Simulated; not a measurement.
In2S3 (R-3c) from a database of computed structures was relaxed with 4 functionals in a plane-wave code, cell and atoms free, the symmetry of the start kept (meshes: PBE 4×4×4, r2SCAN 4×4×4, PBEsol 4×4×4, LDA 4×4×4). Calculated for a static, non-magnetic cell.

The LDA result:
```
CELL_PARAMETERS angstrom
3.25964 1.88195 5.81554
-3.25964 1.88195 5.81554
0.00000 -3.76391 5.81554
ATOMIC_POSITIONS crystal
In 0.85562 0.85562 0.85562
In 0.64438 0.64438 0.64438
In 0.14438 0.14438 0.14438
In 0.35562 0.35562 0.35562
S 0.04694 0.75000 0.45306
S 0.75000 0.45306 0.04694
S 0.45306 0.04694 0.75000
S 0.95306 0.25000 0.54694
S 0.54694 0.95306 0.25000
S 0.25000 0.54694 0.95306
```

Space group R-3c (No. 167), trigonal; conventional cell a = 6.519 Å, c = 17.447 Å, 21.41 Å³ an atom. Around In lie 6 S at 2.54–2.67 Å; around S lie 4 In at 2.54–2.67 Å.

(1) Order the functionals by the relaxed volume, smallest first.
A. r2SCAN
B. LDA
C. PBE
D. PBEsol

(2) What lattice does PBEsol give?

(3) How does the cell change with PBE?

(4) Held at the r2SCAN cell, what mean stress do LDA and PBE find, and does its sign point to their own minimum?

## Answers

(1) B (21.41 Å³/atom), D (21.96 Å³/atom), A (22.30 Å³/atom), C (22.92 Å³/atom).

(2) a = 6.573 Å, c = 17.605 Å; the volume differs by +2.6 % from LDA's. In is surrounded by 6 S at 2.56–2.69 Å; S is surrounded by 4 In at 2.56–2.69 Å.

(3) a = 6.664 Å, c = 17.879 Å; the volume differs by +7.1 % from LDA's. In has 6 S at 2.59–2.73 Å; S has 4 In at 2.59–2.73 Å.

(4) Yes. LDA -3.20 GPa, and its relaxed volume is -4.0 % from r2SCAN's; PBE +2.13 GPa, and its relaxed volume is +2.8 % from r2SCAN's. Compression counts positive, so a positive stress asks for a larger cell.

Wall time of the runs with 10 atoms in the input: LDA single point, 9.8 s; PBE band structure, 14 s; PBE relaxation, 18 s; LDA relaxation, 20 s; PBEsol relaxation, 21 s; r2SCAN relaxation, 39 s. They ran on 2 threads of AMD EPYC 7R13 (Zen 3). Launch command: `dft run input.yaml --threads 2 --pin off --max-ram 20275MiB --backend cpu --events-out ev --progress --plain --runs-dir out`. This isn't a like-for-like benchmark. The hosts were shared, and the program was a development build.
